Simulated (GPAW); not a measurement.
**Moving the functional in SiO2**

```cif
data_structure
_symmetry_space_group_name_H-M 'P4_2/mnm'
_symmetry_Int_Tables_number 136
_cell_length_a 4.2332
_cell_length_b 4.2332
_cell_length_c 2.6935
_cell_angle_alpha 90.000
_cell_angle_beta 90.000
_cell_angle_gamma 90.000
_cell_volume 48.27
loop_
_atom_site_label
_atom_site_type_symbol
_atom_site_symmetry_multiplicity
_atom_site_Wyckoff_symbol
_atom_site_fract_x
_atom_site_fract_y
_atom_site_fract_z
_atom_site_occupancy
Si1 Si 2 a 0.00000 0.00000 0.00000 1
O1 O 4 f 0.80684 0.19316 0.50000 1
```

The cell comes from a database or a generator and needn't be the stable form of this composition.

Kept alike: task band structure; k mesh 5 × 5 × 8; occupations fermi-dirac, width 0.05 eV; no spin polarisation. Program: GPAW, potentials by row: the program's PAW data sets (release 1.2.1) made for this functional (LDA); GPAW PAW data sets (gpaw-data 1.2.1) (PBE, r2SCAN); PAW data sets generated for this functional (PBEsol), cutoff 800 eV. The mesh is that of the run's cell of 6 atoms. No spin-orbit coupling.

```csv
functional,band gap (eV),pressure (GPa)
LDA,5.039,-10.02
PBE,5.070,3.60
PBEsol,5.016,-2.81
r2SCAN,6.084,-6.40
```

Pressure is positive in compression; the values hold the error of the finite cutoff, so their zero can differ a little from the energy's minimum. Gaps are the smaller of the mesh's and the band path's.

The band gap runs from 5.016 (PBEsol) to 6.084 eV (r2SCAN). From PBE: LDA -0.031; PBEsol -0.054; r2SCAN +1.014. The pressure runs from -10.02 (LDA) to 3.60 GPa (PBE). From PBE: LDA -13.62; PBEsol -6.41; r2SCAN -10.00. A positive pressure means that the functional's own cell is larger than the one given, a negative one that it is smaller.

Wall times with 6 atoms in the input: PBE band structure, 92 s; LDA band structure, 1.9 min; PBEsol band structure, 2.1 min; r2SCAN band structure, 4 min. They ran on one thread of various Arm Neoverse and Intel Xeon processors. The times give a sense of scale, and aren't a controlled comparison. The hosts were shared with other jobs.
